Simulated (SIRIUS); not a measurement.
Runs of SIRIUS 7.12.0 on YSb. The structure is cubic, space group Fm-3m (No. 225). The conventional cell has a = 6.190 Å, b = 6.190 Å, c = 6.190 Å, α = 90.00°, β = 90.00°, γ = 90.00°. Around Sb (site symmetry m-3m) lie 6 Y at 3.10 Å. Around Y (site symmetry m-3m) lie 6 Sb at 3.10 Å. 

| level | V0 of scaled cells (Å³/atom) | B0 (GPa) |
| --- | --- | --- |
| RPBE | (b) | (a) |
| AM05 | 28.65 | 65 |
| PBEsol | 28.62 | 67 |
| WC | 28.69 | 67 |

Alike in all rows: task equation of state; potentials or basis all-electron FP-LAPW, apw+lo standard; no spin polarisation; cell as given; k mesh 8 × 8 × 8; cutoff (eV) 163; smearing fermi-dirac 0.05 eV.

Task: Estimate the missing entries.

Result: (a) 55; (b) 30.70.

Timing: 4 timed runs behind this (inputs of 2 atoms) took 8 to 12 min of wall time each, on one thread of Arm Neoverse N1 or Arm Neoverse V1. The hosts were shared with other jobs, which can slow a run.
